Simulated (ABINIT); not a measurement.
Mg5Se:

```xyz
6
Lattice="5.4205 -1.7205 0.0000 5.4205 1.7205 0.0000 -2.3905 0.0000 7.5514" Properties=species:S:1:pos:R:3 pbc="T T T"
Se    4.6410    0.0000    5.3126
Mg    1.4222    0.0000    5.0820
Mg    9.2141    0.0000    3.4314
Mg    6.4239    0.0000    2.2025
Mg    3.4319    0.0000    0.7904
Mg   -1.9870    0.0000    7.0939
```

The cell comes from a database or a generator and needn't be the stable form of this composition.

* Program: ABINIT 10.8.3 (patched build)
* Task: relaxation of cell and atoms
* Functional: LDA
* Potentials or basis: JTH PAW LDA v2.0
* Cutoff: 517 eV
* k mesh: 5 × 5 × 2
* Occupations: fermi-dirac, width 0.05 eV
* Spin: no spin polarisation

At the start: pressure -2.2 GPa; volume 23.47 Å³/atom.

Where does the relaxation end?

Over 29 steps the energy falls by 21.8 meV/atom and the volume is 21.79 Å³/atom (-7.2 %); space group Cm (No. 8, to 0.05 Å).

The path:
```
step  energy change (eV)  largest force (eV/Å)  pressure (GPa)  volume (Å³)
   1              0.0000                0.1349           -2.18       140.85
   2             -0.0151                0.1176           -1.96       139.91
   3             -0.0805                0.1421            0.59       131.08
   4             -0.0830                0.1158            0.26       132.02
   5             -0.0864                0.1086            0.01       132.68
   6             -0.0945                0.1186           -0.36       133.54
   7             -0.1000                0.1461           -0.39       133.34
   8             -0.1034                0.1696           -0.20       132.51
   9             -0.1047                0.1771           -0.05       131.92
  10             -0.1062                0.1733            0.08       131.38
  11             -0.1095                0.1475            0.26       130.45
  12             -0.1133                0.1017            0.38       129.85
  13             -0.1179                0.0933            0.28       130.02
  14             -0.1200                0.0924            0.07       130.65
  15             -0.1208                0.0999           -0.06       131.02
  16             -0.1222                0.1034           -0.22       131.43
  17             -0.1245                0.0993           -0.35       131.71
  18             -0.1271                0.0826           -0.34       131.50
  19             -0.1286                0.0579           -0.17       130.93
  20             -0.1291                0.0448           -0.01       130.47
  21             -0.1292                0.0430            0.04       130.34
  22             -0.1296                0.0348            0.11       130.14
  23             -0.1300                0.0248            0.15       130.02
  24             -0.1304                0.0279            0.13       130.07
  25             -0.1306                0.0396            0.06       130.25
  26             -0.1307                0.0414            0.01       130.39
  27             -0.1307                0.0396           -0.02       130.48
  28             -0.1309                0.0326           -0.06       130.62
  29             -0.1310                0.0231           -0.08       130.72
```

Final structure:
```cif
data_structure
_symmetry_space_group_name_H-M 'P 1'
_symmetry_Int_Tables_number 1
_cell_length_a 5.6117
_cell_length_b 5.6117
_cell_length_c 7.2480
_cell_angle_alpha 102.662
_cell_angle_beta 102.662
_cell_angle_gamma 36.054
_cell_volume 130.72
loop_
_atom_site_label
_atom_site_type_symbol
_atom_site_fract_x
_atom_site_fract_y
_atom_site_fract_z
_atom_site_occupancy
Se1 Se 0.59377 0.59377 0.68360 1
Mg1 Mg 0.28986 0.28986 0.67982 1
Mg2 Mg 0.94766 0.94766 0.44842 1
Mg3 Mg 0.65235 0.65235 0.30208 1
Mg4 Mg 0.32787 0.32787 0.10835 1
Mg5 Mg 0.02183 0.02183 0.94439 1
```

Caveat: the k mesh is coarse (spacing up to 0.42 Å⁻¹), so the values aren't converged.

Run time: the LDA cell relaxation behind this (6 atoms in its input) took 7.3 min of wall time on 4 MPI ranks of AMD EPYC 9R45 (Zen 5). Command: `mpirun --bind-to none -np 4 abinit run.abi > log 2>&1`. The host was shared, so the time is rough.
